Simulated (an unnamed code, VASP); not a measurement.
## Ta, level by level in two programs

```
CELL_PARAMETERS angstrom
-1.67301 1.67301 1.67301
1.67301 -1.67301 1.67301
1.67301 1.67301 -1.67301
ATOMIC_POSITIONS crystal
Ta 0.00000 0.00000 0.00000
```

Change from the starting cell: volume scaled by 1.04.

Single points on this cell with VASP 6.6.1 and the unnamed code. Each row is one pair of runs. Alike in all rows: spin: off; k mesh: 11 × 11 × 11; smearing: fermi-dirac, width 0.05 eV; VASP's potentials, cutoff: VASP PAW PBE potentials, release 64 (Ta_pv), 520 eV.

```csv
level,"unnamed code's potentials, cutoff","gap on the k mesh at the Fermi level (eV), VASP","gap on the k mesh at the Fermi level (eV), the unnamed code","pressure (GPa), VASP","pressure (GPa), the unnamed code"
PBE,"unnamed-code PAW, 420 eV",none,none,-4.8,-4.8
PBE,"unnamed-code PAW earlier set, 640 eV",none,none,-4.8,-4.8
PBE,"JTH PAW, 1290 eV",none,none,-4.8,-4.8
PBE,"SPMS NC, 463 eV",none,none,-4.8,-4.9
PBE,"PseudoDojo standard (PBE files), 789 eV",none,none,-4.8,-4.9
PBE,"PseudoDojo stringent (PBE files), 1796 eV",none,none,-4.8,-5.2
PBE,"unnamed-code NC, 1000 eV",none,none,-4.8,-4.8
PBEsol,"unnamed-code PAW, 420 eV",none,none,-11.2,-11.3
```

Pressure (GPa): the two programs differ by at most 0.47.

A gap of «none» marks a metal or a gap that the smearing closes.

Caveats: the PAW data sets were made with another functional, which shifts forces and pressure a little (VASP); the PAW data sets come from PBE, with cores solved anew for the run's functional, which leaves a small shift of forces and pressure (unnamed code).

Wall times: PBE single point in the unnamed code (7 runs), 0.39 to 3.4 s each on 1 to 2 threads; PBEsol single point in the unnamed code, 1.5 s on one thread. They ran on various AMD EPYC, Arm Neoverse and Intel Xeon processors. Each time covers all that its run computed. The hosts were shared, and the unnamed code was a development build.
